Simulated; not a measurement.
Geometry optimisation: input, command and trajectory.

```yaml
crystal:
  lattice:
    - [1.8965416588, -5.2540162125, 0.0]
    - [1.8965416588, 5.2540162125, 0.0]
    - [0.0, 0.0, 3.7813417179]
  atoms:
    - { symbol: Ge, position: [0.8691170087, 0.1308829913, 0.25] }
    - { symbol: Ge, position: [0.1308829913, 0.8691170087, 0.75] }
    - { symbol: S, position: [0.6444952632, 0.3555047368, 0.25] }
    - { symbol: S, position: [0.3555047368, 0.6444952632, 0.75] }
basis:
  ecutwfc: 420
kpoints:
  mp_grid: { grid: [10, 10, 10] }
hamiltonian:
  xc: pbe
  dispersion: d3bj
scf:
  occupations: { method: gaussian, width: 0.02 }
output:
  forces: true
  stress: true
  eigenvalues: true
relax:
  adjacent_minimum: "off"
  f_tol: 0.01
  max_steps: 30
  cell: { stress_tol: 0.1, fix: [volume] }
```

```bash
dft run input.yaml --threads 1 --pin off --max-ram 2560MiB --backend cpu --events-out ev --progress --plain --runs-dir out
```

All numbers below come from DFT PBE+D3(BJ), scalar-relativistic, plane waves, PAW.

The volume is held at 0.97 times that of the relaxed cell.

Of 6 frames 5 are shown, positions in Å and forces in eV/Å; the SCF threshold varies from step to step. Steps run on the plane waves of an earlier cell, with a Pulay correction in the pressure. The basis is chosen afresh for the last frame, the zero of the energies, and at times for earlier ones too; energy and pressure step there, also at an unchanged geometry.

```xyz
4
Lattice="1.8965 -5.2540 0.0000 1.8965 5.2540 0.0000 0.0000 0.0000 3.7813" Properties=species:S:1:pos:R:3:forces:R:3 pbc="T T T" step=1 free_energy_over_end_meV_per_atom=1.61 pressure_GPa=2.13
Ge    1.8965   -3.8787    0.9453    0.0000   -0.2013    0.0000
Ge    1.8965    3.8787    2.8360    0.0000    0.2013    0.0000
S     1.8965   -1.5184    0.9453    0.0000    0.1625    0.0000
S     1.8965    1.5184    2.8360    0.0000   -0.1625    0.0000
4
Lattice="1.9099 -5.1954 0.0000 1.9099 5.1954 0.0000 0.0000 0.0000 3.7973" Properties=species:S:1:pos:R:3:forces:R:3 pbc="T T T" step=2 free_energy_over_end_meV_per_atom=0.43 pressure_GPa=1.14
Ge    1.9099   -3.8629    0.9493    0.0000   -0.0168    0.0000
Ge    1.9099    3.8629    2.8480    0.0000    0.0168    0.0000
S     1.9099   -1.4862    0.9493    0.0000    0.0074    0.0000
S     1.9099    1.4862    2.8480    0.0000   -0.0074    0.0000
4
Lattice="1.9052 -5.2188 0.0000 1.9052 5.2188 0.0000 0.0000 0.0000 3.7895" Properties=species:S:1:pos:R:3:forces:R:3 pbc="T T T" step=3 free_energy_over_end_meV_per_atom=0.09 pressure_GPa=1.32
Ge    1.9052   -3.8797    0.9474    0.0000   -0.0334    0.0000
Ge    1.9052    3.8797    2.8421    0.0000    0.0334    0.0000
S     1.9052   -1.5029    0.9474    0.0000    0.0428    0.0000
S     1.9052    1.5029    2.8421    0.0000   -0.0428    0.0000
4
Lattice="1.9032 -5.2311 0.0000 1.9032 5.2311 0.0000 0.0000 0.0000 3.7846" Properties=species:S:1:pos:R:3:forces:R:3 pbc="T T T" step=4 free_energy_over_end_meV_per_atom=0.02 pressure_GPa=1.22
Ge    1.9032   -3.8869    0.9461    0.0000    0.0085    0.0000
Ge    1.9032    3.8869    2.8384    0.0000   -0.0085    0.0000
S     1.9032   -1.4999    0.9461    0.0000   -0.0259    0.0000
S     1.9032    1.4999    2.8384    0.0000    0.0259    0.0000
4
Lattice="1.9021 -5.2285 0.0000 1.9021 5.2285 0.0000 0.0000 0.0000 3.7887" Properties=species:S:1:pos:R:3:forces:R:3 pbc="T T T" step=6 free_energy_over_end_meV_per_atom=0.00 pressure_GPa=1.24
Ge    1.9021   -3.8874    0.9472    0.0000    0.0013    0.0000
Ge    1.9021    3.8874    2.8415    0.0000   -0.0013    0.0000
S     1.9021   -1.5031    0.9472    0.0000   -0.0012    0.0000
S     1.9021    1.5031    2.8415    0.0000    0.0012    0.0000
```

It took 90 s on 1 thread of Arm Neoverse V2, on a shared host, peak memory 0.55 GiB.